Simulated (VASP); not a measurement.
Runs of VASP 6.6.1 on TiPd. Symmetry: R3m, No. 160, trigonal system. The conventional cell has a = 4.497 Å, b = 4.497 Å, c = 5.508 Å, α = 90.00°, β = 90.00°, γ = 120.00°. Ti (site symmetry 3m) is surrounded by 8 Pd at 2.70 to 2.80 Å. Around Pd (site symmetry 3m) lie 8 Ti at 2.70 to 2.80 Å. 

| cell | further INCAR settings | gap on the mesh (eV) | pressure (GPa) | largest force (eV/Å) |
| --- | --- | --- | --- | --- |
| all Ti atoms moved -0.050 Å, as atom 1 towards its neighbour atom 2 (Pd) at 2.754 Å | ALGO = Fast; EDIFF = 1e-06; NBANDS = 18 | none | (a) | 0.12 |
| all Ti atoms moved +0.075 Å, as atom 1 towards its neighbour atom 2 (Pd) at 2.754 Å | ALGO = Fast; EDIFF = 1e-06; NBANDS = 18 | none | -11.1 | 0.18 |
| all Ti atoms moved +0.025 Å, as atom 1 towards its neighbour atom 2 (Pd) at 2.754 Å | ALGO = Fast; EDIFF = 1e-07; NBANDS = 18 | none | -11.3 | (b) |
| all Ti atoms moved +0.087 Å, as atom 1 towards its neighbour atom 2 (Pd) at 2.754 Å | ALGO = Fast; EDIFF = 1e-07; NBANDS = 18 | none | (c) | 0.21 |

Alike in all rows: task single point; level LDA; potentials or basis VASP PAW LDA potentials, release 64 (Ti_sv, Pd); no spin polarisation; k mesh 16 × 16 × 16; cutoff (eV) 520; smearing gaussian 0.15 eV.

**Question.** Estimate the missing entries.

**Answer.** (a) -11.2; (b) 0.06; (c) -11.0.

A k mesh can miss the band edges, and the runs leave out spin-orbit coupling on Pd.

A gap of «none» marks a metal or a gap under the smearing width.

Not every run made on this cell is shown here.

Timing: 4 timed runs behind this (LDA single point; inputs of 2 atoms) needed 1.7 to 2.2 min of wall time each, on one MPI rank of Intel Xeon 6975P-C (Granite Rapids). Launch command: `mpirun -np 1 vasp_std > vasp.out`. The hosts were shared, so the times are rough.
